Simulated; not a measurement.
# Ga2O3 (C2/m): further runs

Aim: see how the results for Ga2O3 move with the level of theory and the settings. Levels: rPW86-PBE, PBE. Tasks: band structure.

Program: an electronic-structure code. These are calculated values, not measurements. Logs are shortened: lines on timing, memory, paths and dates and some standing lists are left out, and cuts for length are marked.

### Step 1. The structure

The structure is monoclinic, space group C2/m (No. 12). Conventional cell: a = 12.214 Å, b = 3.037 Å, c = 5.798 Å, α = 90.00°, β = 103.83°, γ = 90.00°. Ga (site symmetry m) has 6 O at 1.94 to 2.07 Å as nearest neighbours. Ga (site symmetry m) has 4 O at 1.83 to 1.86 Å as nearest neighbours. Around O (site symmetry m) lie 3 Ga at 1.83 to 1.94 Å. Around O (site symmetry m) lie 4 Ga at 1.86 to 2.07 Å. O (site symmetry m) is surrounded by 3 Ga at 1.83 to 1.94 Å.

### Step 2. Band structure, rPW86-PBE

File input.yaml:

```yaml
crystal:
  lattice:
    - [6.107, -1.51855, 0.0]
    - [6.107, 1.51855, 0.0]
    - [-1.3859888959, 0.0, 5.630008738]
  atoms:
    - { symbol: Ga, position: [0.34134, 0.34134, 0.68598] }
    - { symbol: Ga, position: [0.65866, 0.65866, 0.31402] }
    - { symbol: Ga, position: [0.9095, 0.9095, 0.2054] }
    - { symbol: Ga, position: [0.0905, 0.0905, 0.7946] }
    - { symbol: O, position: [0.5041, 0.5041, 0.7434] }
    - { symbol: O, position: [0.4959, 0.4959, 0.2566] }
    - { symbol: O, position: [0.8267, 0.8267, 0.4368] }
    - { symbol: O, position: [0.1733, 0.1733, 0.5632] }
    - { symbol: O, position: [0.8355, 0.8355, 0.8902] }
    - { symbol: O, position: [0.1645, 0.1645, 0.1098] }
hamiltonian:
  xc: { exchange: rpw86, correlation: pbe }
  pseudopotentials: { kind: paw }
kpoints:
  mp_grid: { grid: [9, 9, 5] }
  band_path:
    path:
      - [[0.0, 0.5, 0.0], [0.0, 0.0, 0.0], [0.0, 0.0, -0.5]]
      - [[0.0, 0.5, -0.5], [0.0, 0.0, 0.0], [-0.5, -0.5, 0.5]]
      - [[-0.5, 0.0, 0.5], [0.0, 0.0, 0.0], [-0.5, -0.5, 0.0]]
      - [[-0.5, 0.0, 0.0], [0.0, 0.0, 0.0]]
    npoints: 10
scf:
  occupations: { method: fermi_dirac, width: 0.05 }
  n_extra_bands: 25
output:
  forces: true
  stress: true
  eigenvalues: true
  fatbands: false
```

Potentials or basis: built-in PAW.

On the command line:

```console
$ dft run input.yaml --threads 2 --pin off --max-ram 5120MiB --backend cpu --events-out ev --progress --plain --runs-dir out
```

The program printed:

```text
Warning: RAYON_NUM_THREADS=2 ignored (pool sized by the plan → 2); use --threads N
basis.fft_grid_basis auto: the FFT boxes are laid along the combinations [[1, -1, 0], [0, 1, 0], [0, 0, 1]] of the cell's own vectors, 3.037, 6.293 and 5.798 Å long. The dense box has 24×45×40 points. Along the cell's own vectors, as sized, it would have 45×45×40, 1.88 times as many. Of the 4 symmetry operations that the crystal satisfies within crystal.symmetry.tolerance (time reversal apart; of a slab, those that keep its plane) the dense box along the cell's own vectors carries 4, and the one as laid loses 2 of those. basis.fft_grid_basis: typed keeps the cell's own vectors: state it where this run's energies or levels are differenced outside the engine with another run's, or held beside a run that keeps those vectors.
scf.n_extra_bands = 25 over 44 filled bands (N_el = 88.0): the run solves 69 bands
Engine: dft, x86_64-unknown-linux-gnu
Pseudopotentials: kind: paw
Pseudopotential: Ga, paw, valence charge 13, recommended cutoff 420 eV (normal), Ga.paw
Pseudopotential: O, paw, valence charge 6, recommended cutoff 420 eV (normal), O.paw
Functional definition: unnamed
  exchange = rpw86_x
  correlation = pbe_c
Crystal: 10 atoms, lattice volume = 104.423 Å³
Basis set: ecut = 420 eV, 2037 PW (Γ), FFT grids on a1−a2, a2, a3, exchange–correlation on 48×90×80 points (8 copies of the dense FFT grid, shifted against one another)
Bands: 69, of which v1, the nominal top of the filled ones, is band 44 counted from 1 (43 counted from 0)
Symmetry: 4 space group operations
Space group: C2/m (ITA 12), of the structure as read, at distance tolerance 4.7e-5 Å
k-points: 115 of 405
Non-local potential: Ga, projectors of the file, l = 0: 2, l = 1: 2, l = 2: 3, l = 3: 1
Non-local potential: O, projectors of the file, l = 0: 2, l = 1: 2, l = 2: 1
PAW form: soft (Blöchl's): semilocal exchange-correlation on the pseudo side does not see the compensation charge
PAW frozen core: Ga, regenerated for the run's functional, and the local potential with it (the file was generated under x = pbe(κ = 0.804, μ = 0.2195149727645171), c = pbe(β = 0.06672455060314922))
PAW frozen core: O, regenerated for the run's functional, and the local potential with it (the file was generated under x = pbe(κ = 0.804, μ = 0.2195149727645171), c = pbe(β = 0.06672455060314922))
[... 28 lines left out ...]
  E_hartree    = 4089.428463
  E_xc         = -722.597697
  E_vxc        = -794.917590  (∫ρ·V_xc dr)
  E_paw        = -9095.926722  (= ΣΔE_a)
  E_vpaw       = -1931.536846  (= ΣTr[D̂ρ^β])
  E_aug_tail   = 0.014184  (compensation charges beyond the density's cutoff)
  E_ewald      = -7424.773589
  E_core_change = -3.883691  (= ΣΔE_core)
  E_smearing   = -0.000000  (= −TS)
  E_closure    = 0.000000  (closes the sum)
  Σ components = -18695.659364   (vs F -18695.659364, Δ=0.00e0)
--- Forces (eV/Å), atoms counted from 1 ---
  atom   1  Ga     0.03762097     0.00000000    -0.05149505
  atom   2  Ga    -0.03762097    -0.00000000     0.05149505
  atom   3  Ga    -0.17420875     0.00000000    -0.04699843
  atom   4  Ga     0.17420875    -0.00000000     0.04699843
  atom   5  O     -0.22921606     0.00000000    -0.08042455
  atom   6  O      0.22921606    -0.00000000     0.08042455
  atom   7  O      0.05151397    -0.00000000     0.03598126
  atom   8  O     -0.05151397     0.00000000    -0.03598126
  atom   9  O     -0.29888148    -0.00000000     0.11354934
  atom  10  O      0.29888148     0.00000000    -0.11354934
  max |Σ_I F_I| component: 0.00e0 eV/Å
--- Stress (GPa, compression-positive) ---
       14.579176      -0.000000       0.349883
       -0.000000      16.238476      -0.000000
        0.349882      -0.000000      14.473900
  P = ⅓ Tr σ = 15.0972 GPa (150.972 kbar)
--- Band table (eV; the first three rows and the last of 115) ---
  k-point 0: bands = ["-10.6352", "-9.4955", "-9.4582", "-9.3372", "-8.8636", "-8.8555", "-4.6848", "-4.6457", "-4.6404", "-4.5887", "-4.4773", "-4.4741", "-4.4556", "-4.4553", "-4.3917", "-4.2650", "-4.2544", "-4.2492", "-4.2237", "-4.2192", "-4.1987", "-4.1783", "-4.1432", "-4.0347", "-3.8858", "-3.8388", "1.2813", "2.3681", "3.5296", "4.1361", "4.7657", "5.6165", "5.7154", "6.0717", "6.3114", "6.3836", "6.6383", "6.6830", "7.3073", "7.5970", "7.6134", "7.7835", "7.9768", "8.2335", "10.6598", "13.9470", "14.9871", "15.0143", "16.1384", "17.0680", "17.6220", "17.7826", "19.5854", "20.6881", "20.9915", "21.2501", "21.3440", "21.7368", "21.8147", "22.1219", "23.1876", "23.2638", "24.3001", "24.7327", "25.7046", "26.5487", "26.9545", "27.5524", "27.6881"]
  k-point 1: bands = ["-10.5640", "-9.6253", "-9.4704", "-9.2751", "-8.9232", "-8.8131", "-4.6731", "-4.6472", "-4.6414", "-4.5870", "-4.5391", "-4.4745", "-4.4634", "-4.4409", "-4.3881", "-4.2686", "-4.2644", "-4.2627", "-4.2554", "-4.2074", "-4.1970", "-4.1649", "-4.1417", "-4.0063", "-3.9740", "-3.6928", "1.4570", "2.5564", "3.3206", "4.1749", "4.8418", "5.6137", "5.8746", "5.9765", "6.2594", "6.2889", "6.5002", "6.6857", "7.1250", "7.5301", "7.6248", "7.6848", "7.8639", "8.0070", "11.3103", "14.1100", "14.7867", "15.1588", "15.9748", "17.0127", "17.4981", "18.0494", "19.9239", "20.7820", "20.9282", "20.9924", "21.3200", "21.8503", "22.0205", "22.4580", "23.0469", "23.6170", "24.0454", "24.5301", "25.4230", "26.6105", "26.6969", "27.4761", "27.7824"]
  k-point 2: bands = ["-10.3984", "-9.8598", "-9.4819", "-9.1989", "-8.9616", "-8.8123", "-4.6489", "-4.6468", "-4.6437", "-4.6071", "-4.5749", "-4.5328", "-4.4431", "-4.4113", "-4.3925", "-4.2937", "-4.2904", "-4.2741", "-4.2499", "-4.2236", "-4.1948", "-4.1400", "-4.1318", "-4.0340", "-3.9665", "-3.5686", "1.9455", "2.6153", "3.1696", "4.0657", "5.0712", "5.5902", "5.7080", "6.0494", "6.2006", "6.2830", "6.4019", "6.7177", "6.8133", "6.9509", "7.6383", "7.6409", "7.7649", "7.9653", "12.4909", "13.6303", "14.8856", "15.3807", "16.0349", "16.3277", "18.0573", "18.2221", "20.1071", "20.1654", "20.8107", "21.5622", "21.6213", "22.3110", "22.5118", "22.6731", "22.7054", "23.4437", "24.0959", "24.5026", "24.5107", "26.0936", "27.0240", "27.5730", "28.0657"]
  k-point 114: bands = ["-10.1505", "-9.8086", "-9.5908", "-9.2272", "-9.0154", "-8.7683", "-4.6727", "-4.6445", "-4.6091", "-4.6027", "-4.5511", "-4.5419", "-4.4472", "-4.4254", "-4.4002", "-4.3684", "-4.3224", "-4.3162", "-4.2527", "-4.2361", "-4.1976", "-4.1653", "-4.1453", "-4.0644", "-3.5777", "-3.3763", "2.3771", "2.7756", "3.2763", "3.7343", "4.5994", "4.8540", "5.3087", "5.4705", "5.7153", "5.9009", "6.3142", "6.7665", "7.1867", "7.2288", "7.5093", "7.6998", "7.7459", "8.2505", "13.5611", "14.0396", "14.6057", "15.1335", "15.7209", "16.5148", "18.2541", "18.6374", "19.8852", "20.2189", "20.9363", "21.1472", "21.3518", "21.5782", "22.1310", "22.4437", "23.1792", "23.6018", "24.1523", "24.4602", "25.7478", "26.2502", "26.7260", "27.6592", "28.3740"]
```

bands.tsv:

```text
[... 96 lines left out ...]
```

It took 87 s on 2 threads of Intel Xeon at 2.50GHz (Skylake/Cascade Lake), shared host; peak memory 0.83 GiB.

Results:

```
Free energy             : -18695.6594 eV
Pressure                : 15.1 GPa
Largest force           : 0.320 eV/Å
Band gap on the k mesh  : 2.41 eV, indirect (least direct gap 2.43 eV)
Band gap along the path : 2.41 eV, indirect (least direct gap 2.43 eV)
```

Forces on the atoms (eV/Å):
```
Ga   0.038  0.000 -0.051
Ga  -0.038  0.000  0.051
Ga  -0.174  0.000 -0.047
Ga   0.174  0.000  0.047
O   -0.229  0.000 -0.080
O    0.229  0.000  0.080
O    0.052  0.000  0.036
O   -0.052  0.000 -0.036
O   -0.299  0.000  0.114
O    0.299  0.000 -0.114
```

Levels at the corners of the path, in eV from the valence-band top:
```
point  band 41  band 42  band 43  band 44  band 45  band 46  band 47  band 48
    X    -0.73    -0.70    -0.44    -0.12     5.68     6.55     7.23     7.46
    Γ    -0.63    -0.46    -0.27    -0.01     2.41     5.70     6.74     6.77
    Y    -0.64    -0.60    -0.47    -0.29     4.78     4.90     6.72     7.20
    L    -1.10    -1.03    -0.72    -0.63     6.90     6.94     7.83     8.02
    Γ    -0.63    -0.46    -0.27    -0.01     2.41     5.70     6.74     6.77
    Z    -0.61    -0.58    -0.57     0.00     5.18     5.34     6.28     6.52
    N    -1.10    -1.03    -0.72    -0.63     6.90     6.94     7.83     8.02
    Γ    -0.63    -0.46    -0.27    -0.01     2.41     5.70     6.74     6.77
    M    -0.64    -0.64    -0.40    -0.15     4.56     4.82     5.88     6.58
    R    -0.73    -0.70    -0.44    -0.12     5.68     6.55     7.23     7.46
    Γ    -0.63    -0.46    -0.27    -0.01     2.41     5.70     6.74     6.77
```

Caveat: so large a pressure means that the cell lies far from this level's equilibrium, or that cutoff or potentials fall short; the pressure holds a Pulay correction of +0.8 GPa for the finite cutoff; the PAW data sets come from PBE, with cores solved anew for the run's functional, which leaves a small shift of forces and pressure.

### Step 3. Band structure, PBE, spin-orbit coupling, no magnetisation

Changes to input.yaml since step 2:

```diff
@@ -17,4 +17,7 @@
 hamiltonian:
-  xc: { exchange: rpw86, correlation: pbe }
-  pseudopotentials: { kind: paw }
+  xc: pbe
+  pseudopotentials: { kind: paw_fr }
+magnetization:
+  noncollinear: true
+  spin_orbit: true
 kpoints:
@@ -35,2 +38,6 @@
   eigenvalues: true
-  fatbands: false
+  fatbands: true
+  write_density: true
+  write_potential: true
+  elf: true
+  volumetric_format: npy
```

Potentials or basis: built-in PAW.

On the command line:

```console
$ dft run input.yaml --threads 2 --pin off --max-ram 5120MiB --backend cpu --events-out ev --progress --plain --runs-dir out
```

The program printed:

```text
Warning: RAYON_NUM_THREADS=2 ignored (pool sized by the plan → 2); use --threads N
[... 96 lines left out ...]
  k-point 114: bands = ["-10.2317", "-10.2317", "-9.8782", "-9.8782", "-9.6584", "-9.6584", "-9.2946", "-9.2946", "-9.0804", "-9.0804", "-8.8315", "-8.8315", "-4.8901", "-4.8901", "-4.8460", "-4.8460", "-4.7720", "-4.7720", "-4.7425", "-4.7425", "-4.6420", "-4.6420", "-4.6121", "-4.6121", "-4.4957", "-4.4957", "-4.4538", "-4.4538", "-4.3812", "-4.3812", "-4.3544", "-4.3544", "-4.3239", "-4.3239", "-4.2853", "-4.2853", "-4.2228", "-4.2228", "-4.1874", "-4.1874", "-4.1453", "-4.1453", "-4.0905", "-4.0905", "-4.0510", "-4.0510", "-3.9721", "-3.9721", "-3.5463", "-3.5463", "-3.3497", "-3.3497", "2.3231", "2.3231", "2.6991", "2.6991", "3.2193", "3.2193", "3.6821", "3.6821", "4.5343", "4.5343", "4.7864", "4.7864", "5.2503", "5.2503", "5.4153", "5.4153", "5.6607", "5.6607", "5.8469", "5.8469", "6.2642", "6.2642", "6.7124", "6.7124", "7.1399", "7.1399", "7.1805", "7.1805", "7.4656", "7.4656", "7.6626", "7.6626", "7.7058", "7.7058", "8.2203", "8.2203", "13.5759", "13.5759", "14.0529", "14.0529", "14.6169", "14.6169", "15.1717", "15.1717", "15.6563", "15.6563", "16.4766", "16.4766", "18.1919", "18.1919", "18.5870", "18.5870", "19.8153", "19.8153", "20.1751", "20.1751", "20.8646", "20.8646", "21.0914", "21.0914", "21.2938"]
```

bands.tsv:

```text
[... 66 lines left out ...]
```

rho_z.tsv:

```text
# z_ang	rho[e/angstrom^3]	m_x[e/angstrom^3]	m_y[e/angstrom^3]	m_z[e/angstrom^3]	m_norm[e/angstrom^3]
# format = dft-planar-average/11
# lattice	6.107000000	-1.518550000	0.000000000
# lattice	6.107000000	1.518550000	0.000000000
# lattice	-1.385988896	0.000000000	5.630008738
# sites	10
# site	31	3.218366097	0.000000000	3.862073394
# site	31	7.609645007	0.000000000	1.767935344
# site	31	10.823950881	0.000000000	1.156403795
# site	31	0.004060223	0.000000000	4.473604943
# site	8	5.126733255	0.000000000	4.185348496
# site	8	5.701277849	0.000000000	1.444660242
# site	8	9.491913850	0.000000000	2.459187817
# site	8	1.336097254	0.000000000	3.170820921
# site	8	8.970989685	0.000000000	5.011833779
# site	8	1.857021419	0.000000000	0.618174959
0.000000	2.616532e-1	0.000000e0	0.000000e0	0.000000e0	0.000000e0
0.144952	2.871835e-1	0.000000e0	0.000000e0	0.000000e0	0.000000e0
0.289905	3.555253e-1	0.000000e0	0.000000e0	0.000000e0	0.000000e0
0.434857	4.468434e-1	0.000000e0	0.000000e0	0.000000e0	0.000000e0
0.579810	5.432515e-1	0.000000e0	0.000000e0	0.000000e0	0.000000e0
0.724762	6.602711e-1	0.000000e0	0.000000e0	0.000000e0	0.000000e0
[... 32 lines left out ...]
5.508195	3.555253e-1	0.000000e0	0.000000e0	0.000000e0	0.000000e0
5.653147	2.871835e-1	0.000000e0	0.000000e0	0.000000e0	0.000000e0
```

Wall time 12 min (2 threads of Intel Xeon at 2.50GHz (Skylake/Cascade Lake), shared host); peak memory 2.3 GiB.

Results:

```
Free energy             : -18540.2980 eV
Pressure                : 9.5 GPa
Largest force           : 0.219 eV/Å
Band gap on the k mesh  : 2.44 eV, indirect (least direct gap 2.46 eV)
Band gap along the path : 2.44 eV, indirect (least direct gap 2.46 eV)
```

Forces on the atoms (eV/Å):
```
Ga   0.020  0.000 -0.066
Ga  -0.020  0.000  0.066
Ga  -0.107  0.000 -0.062
Ga   0.107  0.000  0.062
O   -0.167  0.000 -0.052
O    0.167  0.000  0.052
O    0.016  0.000  0.053
O   -0.016  0.000 -0.053
O   -0.205  0.000  0.077
O    0.205  0.000 -0.077
```

Stress tensor (GPa, compression positive):
```
 9.35  0.00  0.15
 0.00 10.21  0.00
 0.15  0.00  9.06
```

Levels at the corners of the path, in eV from the valence-band top:
| point | band 85 | band 86 | band 87 | band 88 | band 89 | band 90 | band 91 | band 92 |
| --- | --- | --- | --- | --- | --- | --- | --- | --- |
| X | -0.45 | -0.45 | -0.12 | -0.12 | 5.71 | 5.71 | 6.58 | 6.58 |
| Γ | -0.28 | -0.28 | -0.01 | -0.01 | 2.44 | 2.44 | 5.75 | 5.75 |
| Y | -0.48 | -0.48 | -0.29 | -0.29 | 4.82 | 4.82 | 4.94 | 4.94 |
| L | -0.73 | -0.73 | -0.64 | -0.64 | 6.96 | 6.96 | 7.00 | 7.00 |
| Γ | -0.28 | -0.28 | -0.01 | -0.01 | 2.44 | 2.44 | 5.75 | 5.75 |
| Z | -0.58 | -0.58 | 0.00 | 0.00 | 5.23 | 5.23 | 5.36 | 5.36 |
| N | -0.73 | -0.73 | -0.64 | -0.64 | 6.96 | 6.96 | 7.00 | 7.00 |
| Γ | -0.28 | -0.28 | -0.01 | -0.01 | 2.44 | 2.44 | 5.75 | 5.75 |
| M | -0.41 | -0.41 | -0.15 | -0.15 | 4.61 | 4.61 | 4.86 | 4.86 |
| R | -0.45 | -0.45 | -0.12 | -0.12 | 5.71 | 5.71 | 6.58 | 6.58 |
| Γ | -0.28 | -0.28 | -0.01 | -0.01 | 2.44 | 2.44 | 5.75 | 5.75 |

Caveat: the pressure holds a Pulay correction of +0.8 GPa for the finite cutoff.
